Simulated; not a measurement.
# InP: symmetry broken, then relaxed

The calculation used DFT PBE, scalar-relativistic, plane waves, PAW. The runs took a 420 eV cutoff, a Γ-centred 6×6×4 mesh and Gaussian smearing (0.05 eV). No spin polarisation. Energies are free energies at this smearing, counted from the undisturbed cell; pressure is positive in compression.

Zero of the scan (relaxed at this level; this wurtzite form isn't the usual structure):

```
In P
1.0
     4.20628    0.00000    0.00000
    -2.10314    3.64274    0.00000
     0.00000    0.00000    6.90505
In P
2 2
Direct
  0.66667 0.33333 0.50017
  0.33333 0.66667 0.00017
  0.66667 0.33333 0.87483
  0.33333 0.66667 0.37483
```

The atoms are displaced (Å, in the unstrained cell):

| atom | ux | uy | uz |
| --- | --- | --- | --- |
| In1 | 0.006 | -0.004 | -0.010 |
| In2 | -0.001 | -0.001 | 0.015 |
| P3 | 0.006 | 0.003 | -0.015 |
| P4 | -0.010 | 0.002 | 0.010 |

The cell is strained by (0.0140, -0.0086, -0.0053, -0.0064, 0.0071, -0.0031) (xx, yy, zz, yz, xz, xy; engineering shear). Cell and atoms are then relaxed.

Problem. Does the relaxation return to the undisturbed structure?

Solution. Yes (up to a choice of domain or origin): same space group and volume, and an energy 0.0 meV/atom from it. The disturbance itself cost 4.2 meV/atom. The final space group reads P6_3mc (tolerance 0.05 Å) and the volume changes by -0.04 %.

Final structure:

```
In P
1.0
     4.20815   -0.00018   -0.00009
    -2.10423    3.64319   -0.00007
    -0.00012   -0.00024    6.89881
In P
2 2
Direct
  0.66653 0.33268 0.50010
  0.33348 0.66734 0.00005
  0.66683 0.33403 0.87495
  0.33316 0.66595 0.37491
```

The relaxation, step by step (energy from the first step; small jumps at an unchanged geometry come where the plane waves are selected anew for the new cell):

```csv
step,ΔE (meV/atom),largest force component (eV/Å),pressure (GPa)
1,0.0,0.234,0.05
2,-3.5,0.104,0.06
3,-4.2,0.003,0.01
4,-4.2,0.003,0.01
```

Cost: 3 runs of about 1.7 core-minutes in all, on Arm Neoverse V1 (shared hosts).